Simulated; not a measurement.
**MgTl: further runs on the relaxed cell**

One table from this session's results is given with a row withheld; the runs are named, their logs left out.

Method: DFT PBEsol, scalar-relativistic, plane waves, PAW.

1 further run of the same task is left out (set aside as unsound or not needed).

### The starting structure

It takes space group Pm-3m (No. 221, cubic). Conventional cell: a = 3.622 Å, b = 3.622 Å, c = 3.622 Å, α = 90.00°, β = 90.00°, γ = 90.00°. Mg (site symmetry m-3m) has 8 Tl at 3.14 Å in its first shell of neighbours. Tl (site symmetry m-3m) has 8 Mg at 3.14 Å in its first shell of neighbours.

Structure file:

```
CELL_PARAMETERS angstrom
3.62248 0.00000 0.00000
0.00000 3.62248 0.00000
0.00000 0.00000 3.62248
ATOMIC_POSITIONS crystal
Mg 0.00000 0.00000 0.00000
Tl 0.50000 0.50000 0.50000
```

This cell was relaxed beforehand with the same method: volume 23.77 Å³/atom, gap on the mesh none (metal).

Set-up of the first run:

input.yaml

```yaml
crystal:
  lattice:
    - [3.6224811624, 0.0, 0.0]
    - [0.0, 3.6224811624, 0.0]
    - [0.0, 0.0, 3.6224811624]
  atoms:
    - { symbol: Mg, position: [0.0, 0.0, 0.0] }
    - { symbol: Tl, position: [0.5, 0.5, 0.5] }
basis:
  ecutwfc: 420
kpoints:
  mp_grid: { grid: [12, 12, 12] }
  band_path:
    path:
      - [[0.0, 0.0, 0.0], [0.0, 0.5, 0.0], [0.5, 0.5, 0.0], [0.0, 0.0, 0.0], [0.5, 0.5, 0.5], [0.0, 0.5, 0.0]]
      - [[0.5, 0.5, 0.5], [0.5, 0.5, 0.0]]
    npoints: 14
hamiltonian:
  xc: pbesol
scf:
  occupations: { method: gaussian, width: 0.1 }
  n_extra_bands: 6
output:
  forces: true
  stress: true
  eigenvalues: true
  populations: true
  dos: { projected: true, de: 0.02, nscf_kmesh: { grid: [18, 18, 18] } }
  bader: true
```

On the command line:

```sh
> dft run input.yaml --threads 1 --pin off --max-ram 2560MiB --backend cpu --events-out ev --progress --plain --runs-dir out
```

Among the steps run: Bands, states and charges; The cell as listed, for comparison; The cell scaled to 0.97 of its volume; Point at V/V0 = 1.03; Point at V/V0 = 0.94; The cell scaled to 1.06 of its volume; The cell scaled to 0.91 of its volume; The cell scaled to 1.10 of its volume; Point at V/V0 = 0.88.

One of the session's tables, all rows but one given; the rest of the session is left out.

It belongs to the step «Fit of the equation of state». 

```
volume (Å³/atom)  energy above the lowest point (meV/atom)  pressure (GPa)
          20.916                                      54.4            6.82
          21.629                                      28.8            4.67
          22.342                                      12.0            2.85
          23.055                                       2.8            1.30
          23.768                                       0.0            0.00
          24.481                                       2.6           -1.09
          25.194                                         ?               ?
          26.145                                      24.5           -3.00
```

**Question.** Estimate the row for volume (Å³/atom) = 25.194.

Worked estimate for «energy above the lowest point (meV/atom)». A straight line through the neighbours (24.481, 2.6) and (26.145, 24.5) gives 2.6 + (24.5 − 2.6) × (25.194 − 24.481) / (26.145 − 24.481) = 12.0; a parabola fitted to 3 rows on both sides gives 9.3.

The run gave: energy above the lowest point (meV/atom): 9.5; pressure (GPa): -2.00. In «energy above the lowest point (meV/atom)» the line misses by +2.5 and the parabola by -0.2.

Wall-clock times with 2 atoms in the input, where recorded: PBEsol single point (9 runs), 2.6 to 23 s each; PBEsol cell relaxation, 15 s. They ran on one thread of Arm Neoverse V1. The times give a sense of scale, and aren't a controlled comparison. The hosts were shared with other jobs. The program was a development build.
